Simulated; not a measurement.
Single points with PBE, PAW, spin-restricted, at the geometries given.

Problem. Which of them gave these results: no gap, pressure 12.5 GPa, largest force 0.00 eV/Å, largest positive Bader charge +1.40 e?
A.
LaSe (420 eV, 10×10×10 mesh on the cell that ran, as a rule the primitive one, fermi-dirac 0.0436 eV)
```cif
data_structure
_symmetry_space_group_name_H-M 'Fm-3m'
_symmetry_Int_Tables_number 225
_cell_length_a 5.8394
_cell_length_b 5.8394
_cell_length_c 5.8394
_cell_angle_alpha 90.000
_cell_angle_beta 90.000
_cell_angle_gamma 90.000
_cell_volume 199.12
loop_
_atom_site_label
_atom_site_type_symbol
_atom_site_symmetry_multiplicity
_atom_site_Wyckoff_symbol
_atom_site_fract_x
_atom_site_fract_y
_atom_site_fract_z
_atom_site_occupancy
Se1 Se 4 a 0.00000 0.00000 0.00000 1
La1 La 4 b 0.50000 0.00000 0.00000 1
```
B.
CaZn3 (420 eV, 8×8×8 mesh on the cell that ran, as a rule the primitive one, fermi-dirac 0.1 eV)
Space group Pm-3m (No. 221). a = 4.051 Å, b = 4.051 Å, c = 4.051 Å, α = 90.00°, β = 90.00°, γ = 90.00°
```csv
atom,site,symmetry,x,y,z
Ca,1a,m-3m,0.0000,0.0000,0.0000
Zn,3c,4/mm.m,0.0000,0.5000,0.5000
```
C.
Cu3Au (420 eV, 9×9×9 mesh on the cell that ran, as a rule the primitive one, fermi-dirac 0.1 eV)
```cif
data_structure
_symmetry_space_group_name_H-M 'Pm-3m'
_symmetry_Int_Tables_number 221
_cell_length_a 3.7125
_cell_length_b 3.7125
_cell_length_c 3.7125
_cell_angle_alpha 90.000
_cell_angle_beta 90.000
_cell_angle_gamma 90.000
_cell_volume 51.17
loop_
_atom_site_label
_atom_site_type_symbol
_atom_site_symmetry_multiplicity
_atom_site_Wyckoff_symbol
_atom_site_fract_x
_atom_site_fract_y
_atom_site_fract_z
_atom_site_occupancy
Au1 Au 1 a 0.00000 0.00000 0.00000 1
Cu1 Cu 3 c 0.00000 0.50000 0.50000 1
```

Solution. A. The others gave CaZn3: no gap, 13.3 GPa; Cu3Au: no gap, 9.0 GPa.

Origins: LaSe, a known structure type with other elements, at an estimated volume; CaZn3, a known structure type with other elements, at an estimated volume; Cu3Au, a database entry at a rescaled volume. Caveats for one or more cells: many states at the Fermi level without spin polarisation, so a magnetic state may lie lower.

Timing: 3 timed runs behind this (inputs of 2 to 4 atoms) took 17 to 29 s of wall time each, on one thread (processor not recorded). The program was a development build.
